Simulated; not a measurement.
Method: DFT PBE, scalar-relativistic, plane waves, PAW.

Structure of SrNbNO2:

```
CELL_PARAMETERS angstrom
4.05390 0.00000 0.00000
0.00000 4.05390 0.00000
0.00000 0.00000 4.09189
ATOMIC_POSITIONS crystal
Sr 0.00000 0.00000 0.00000
Nb 0.50000 0.50000 0.50000
N 0.50000 0.50000 0.00000
O 0.50000 0.00000 0.50000
O 0.00000 0.50000 0.50000
```

Settings: cutoff 420 eV, Γ-centred mesh 10×10×10 on the computed 5-atom cell, Gaussian smearing of 0.10 eV; no spin polarisation.

Levels along Γ–X–M–Γ–Z–R–A–Z | X–R | M–A, in eV from the Fermi level, sorted by energy at each point. Points in fractions of the primitive reciprocal vectors: Γ (0.000 0.000 0.000), X (0.000 0.500 0.000), M (0.500 0.500 0.000), Z (0.000 0.000 0.500), R (0.000 0.500 0.500), A (0.500 0.500 0.500).
```
point k (1/Å, with 2π) band 17  band 18  band 19  band 20  band 21  band 22  band 23
    Γ             0.000    -2.74    -0.57    -0.57     0.01     0.04     0.17     0.17
    -             0.111    -2.82    -0.68    -0.62    -0.05     0.18     0.18     0.39
    -             0.221    -3.01    -0.94    -0.72    -0.11     0.21     0.58     0.80
    -             0.332    -3.22    -1.25    -0.83    -0.14     0.25     1.10     1.29
    -             0.443    -3.38    -1.54    -0.94    -0.15     0.30     1.63     1.81
    -             0.553    -3.49    -1.77    -1.04    -0.16     0.35     2.09     2.27
    -             0.664    -3.55    -1.92    -1.10    -0.16     0.38     2.41     2.59
    X             0.775    -3.57    -1.97    -1.12    -0.16     0.40     2.53     2.71
    -             0.886    -3.71    -1.93    -1.15    -0.23     0.57     2.54     2.71
    -             0.996    -3.23    -1.82    -1.20    -0.32     0.96     2.61     2.71
    -             1.107    -2.82    -1.66    -1.23    -0.39     1.44     2.72     2.74
    -             1.218    -2.50    -1.48    -1.21    -0.42     1.92     2.73     2.94
    -             1.329    -2.28    -1.31    -1.19    -0.44     2.35     2.74     3.18
    -             1.439    -2.16    -1.20    -1.16    -0.45     2.64     2.74     3.38
    M             1.550    -2.12    -1.15    -1.15    -0.45     2.74     2.74     3.45
    -             1.706    -2.19    -1.26    -1.14    -0.45     2.63     2.64     3.30
    -             1.863    -2.38    -1.48    -1.11    -0.43     2.32     2.34     2.86
    -             2.020    -2.63    -1.61    -1.05    -0.40     1.86     1.89     2.27
    -             2.176    -2.86    -1.52    -0.94    -0.35     1.34     1.35     1.60
    -             2.333    -2.96    -1.21    -0.79    -0.27     0.79     0.85     0.93
    -             2.489    -2.85    -0.79    -0.64    -0.13     0.32     0.35     0.43
    Γ             2.646    -2.74    -0.57    -0.57     0.01     0.04     0.17     0.17
    -             2.756    -2.75    -0.91    -0.91    -0.27     0.02     0.57     0.57
    -             2.865    -2.76    -1.39    -1.39    -1.01     0.05     1.24     1.24
    -             2.975    -2.79    -1.89    -1.82    -1.82     0.09     1.96     1.96
    -             3.085    -2.80    -2.72    -2.17    -2.17     0.13     2.66     2.66
    -             3.194    -2.81    -2.81    -2.43    -2.43     0.17     3.28     3.28
    -             3.304    -2.79    -2.79    -2.61    -2.61     0.20     3.73     3.73
    Z             3.414    -2.75    -2.75    -2.70    -2.70     0.21     3.86     3.89
    -             3.524    -2.90    -2.81    -2.73    -2.42     0.35     3.83     3.88
    -             3.635    -3.21    -2.95    -2.80    -1.92     0.71     3.71     3.86
    -             3.746    -3.42    -3.08    -2.90    -1.43     1.19     3.62     3.83
    -             3.857    -3.45    -3.19    -3.01    -1.04     1.69     3.63     3.81
    -             3.967    -3.37    -3.25    -3.10    -0.76     2.14     3.71     3.80
    -             4.078    -3.31    -3.28    -3.17    -0.61     2.45     3.79     3.81
    R             4.189    -3.29    -3.29    -3.19    -0.56     2.56     3.79     3.86
    -             4.299    -3.49    -3.41    -2.71    -0.55     2.60     3.81     3.88
    -             4.410    -4.00    -3.13    -2.17    -0.53     2.71     3.88     3.96
    -             4.521    -4.48    -2.81    -1.63    -0.49     2.88     3.98     4.06
    -             4.631    -4.55    -2.51    -1.14    -0.46     3.11     4.12     4.18
    -             4.742    -4.55    -2.27    -0.74    -0.42     3.37     4.26     4.30
    -             4.853    -4.54    -2.12    -0.48    -0.39     3.59     4.37     4.39
    A             4.963    -4.54    -2.06    -0.38    -0.38     3.70     4.42     4.42
    -             5.120    -4.54    -2.17    -0.53    -0.44     3.50     4.33     4.35
    -             5.277    -4.55    -2.43    -0.87    -0.61     3.04     4.13     4.17
    -             5.433    -4.52    -2.77    -1.27    -0.91     2.46     3.91     3.96
    -             5.590    -4.23    -3.05    -1.68    -1.34     1.78     3.75     3.81
    -             5.746    -3.58    -3.13    -2.08    -1.87     1.07     3.72     3.79
    -             5.903    -3.00    -2.91    -2.48    -2.40     0.47     3.81     3.85
    Z             6.059    -2.75    -2.75    -2.70    -2.70     0.21     3.86     3.89
    X             6.059    -3.57    -1.97    -1.12    -0.16     0.40     2.53     2.71
    -             6.169    -3.57    -1.83    -1.33    -0.45     0.67     2.53     2.73
    -             6.279    -3.56    -1.75    -1.52    -1.15     1.26     2.53     2.80
    -             6.388    -3.53    -2.17    -1.98    -1.18     1.94     2.54     2.95
    -             6.498    -3.50    -2.71    -2.54    -0.89     2.55     2.62     3.19
    -             6.608    -3.45    -3.13    -2.84    -0.69     2.56     3.22     3.50
    -             6.718    -3.37    -3.26    -3.06    -0.59     2.56     3.64     3.76
    R             6.827    -3.29    -3.29    -3.19    -0.56     2.56     3.79     3.86
    M             6.827    -2.12    -1.15    -1.15    -0.45     2.74     2.74     3.45
    -             6.937    -2.12    -1.11    -1.11    -0.72     2.79     2.79     3.47
    -             7.047    -2.11    -1.41    -0.99    -0.99     2.94     2.94     3.50
    -             7.156    -2.28    -2.10    -0.82    -0.82     3.18     3.18     3.55
    -             7.266    -3.13    -2.08    -0.66    -0.66     3.49     3.49     3.61
    -             7.376    -3.86    -2.07    -0.51    -0.51     3.65     3.84     3.84
    -             7.485    -4.36    -2.07    -0.42    -0.42     3.69     4.19     4.19
    A             7.595    -4.54    -2.06    -0.38    -0.38     3.70     4.42     4.42
```

Cost: 1 run of about 1.3 core-minutes, on Arm Neoverse V1 (shared hosts).